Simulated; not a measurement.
# NaPd3O4: further runs on the relaxed cell

One table from this session's results is given with a row withheld; the runs are named, their logs left out.

Program: an electronic-structure code. Level of theory: DFT PBE, scalar-relativistic, plane waves, PAW. These are calculated values, not measurements.

## The starting structure

Symmetry: Pm-3n, No. 223, cubic system. The conventional cell has a = 5.729 Å, b = 5.729 Å, c = 5.729 Å, α = 90.00°, β = 90.00°, γ = 90.00°. Na (site symmetry m-3) is surrounded by 8 O at 2.48 Å. Pd (site symmetry -4m2) has 4 O at 2.03 Å as nearest neighbours. O (site symmetry 32) has 3 Pd at 2.03 Å and 2 Na at 2.48 Å as nearest neighbours.

Coordinates:

```xyz
16
Lattice="5.7290 0.0000 0.0000 0.0000 5.7290 0.0000 0.0000 0.0000 5.7290" Properties=species:S:1:pos:R:3 pbc="T T T"
Na    2.8645    2.8645    2.8645
Na    0.0000    0.0000    0.0000
Pd    4.2967    0.0000    2.8645
Pd    0.0000    2.8645    1.4322
Pd    0.0000    2.8645    4.2967
Pd    1.4322    0.0000    2.8645
Pd    2.8645    4.2967    0.0000
Pd    2.8645    1.4322    0.0000
O     4.2967    1.4322    1.4322
O     1.4322    1.4322    4.2967
O     1.4322    4.2967    1.4322
O     4.2967    4.2967    4.2967
O     1.4322    1.4322    1.4322
O     4.2967    4.2967    1.4322
O     4.2967    1.4322    4.2967
O     1.4322    4.2967    4.2967
```

It goes back to an entry of the Materials Project.

This cell was relaxed beforehand with the same method: volume 11.75 Å³/atom, gap on the mesh none (metal).

The first run:

The input, input.yaml:

```yaml
crystal:
  lattice:
    - [5.7289662125, 0.0, 0.0]
    - [0.0, 5.7289662125, 0.0]
    - [0.0, 0.0, 5.7289662125]
  atoms:
    - { symbol: Na, position: [0.5, 0.5, 0.5] }
    - { symbol: Na, position: [0.0, 0.0, 0.0] }
    - { symbol: Pd, position: [0.75, 0.0, 0.5] }
    - { symbol: Pd, position: [0.0, 0.5, 0.25] }
    - { symbol: Pd, position: [0.0, 0.5, 0.75] }
    - { symbol: Pd, position: [0.25, 0.0, 0.5] }
    - { symbol: Pd, position: [0.5, 0.75, 0.0] }
    - { symbol: Pd, position: [0.5, 0.25, 0.0] }
    - { symbol: O, position: [0.75, 0.25, 0.25] }
    - { symbol: O, position: [0.25, 0.25, 0.75] }
    - { symbol: O, position: [0.25, 0.75, 0.25] }
    - { symbol: O, position: [0.75, 0.75, 0.75] }
    - { symbol: O, position: [0.25, 0.25, 0.25] }
    - { symbol: O, position: [0.75, 0.75, 0.25] }
    - { symbol: O, position: [0.75, 0.25, 0.75] }
    - { symbol: O, position: [0.25, 0.75, 0.75] }
basis:
  ecutwfc: 420
kpoints:
  mp_grid: { grid: [6, 6, 6] }
hamiltonian:
  xc: pbesol
scf:
  occupations: { method: gaussian, width: 0.1 }
output:
  forces: true
  stress: true
  eigenvalues: true
relax:
  adjacent_minimum: "off"
  f_tol: 0.005
  max_steps: 50
  cell: { stress_tol: 0.05 }
```

Started as:

```sh
$ dft run input.yaml --threads 4 --pin off --max-ram 10240MiB --backend cpu --events-out ev --progress --plain --runs-dir out
```

Among the steps run: The cell under PBEsol; Relaxing with PBE+D3(BJ); Relaxing with LDA; Relaxing with r2SCAN.

One table of the session follows, with a row left open; its other results are not shown here.

It belongs to the step «One structure, several functionals». 

| functional | a (Å) | b (Å) | c (Å) | volume (Å³/atom) |
| --- | --- | --- | --- | --- |
| PBE | 5.729 | 5.729 | 5.729 | 11.75 |
| PBEsol | 5.643 | 5.643 | 5.643 | 11.23 |
| PBE+D3(BJ) | 5.682 | 5.682 | 5.682 | 11.47 |
| LDA | 5.581 | 5.581 | 5.581 | 10.87 |
| r2SCAN | ? | ? | ? | ? |

Q: Estimate the row for r2SCAN from the others.

**Answer.** a (Å): 5.668; b (Å): 5.668; c (Å): 5.668; volume (Å³/atom): 11.38. In the column «a (Å)» it lies between PBEsol (5.643) and PBE+D3(BJ) (5.682).

Wall-clock times with 16 atoms in the input, where recorded: PBE+D3(BJ) cell relaxation, 84 s; PBEsol cell relaxation, 94 s; LDA cell relaxation, 95 s; PBE cell relaxation, 1.7 min; r2SCAN cell relaxation, 2.2 min. They ran on 4 threads of Intel Xeon at 2.5 GHz (Skylake/Cascade Lake). Each time covers all that its run computed. The hosts were shared, and the program was a development build.
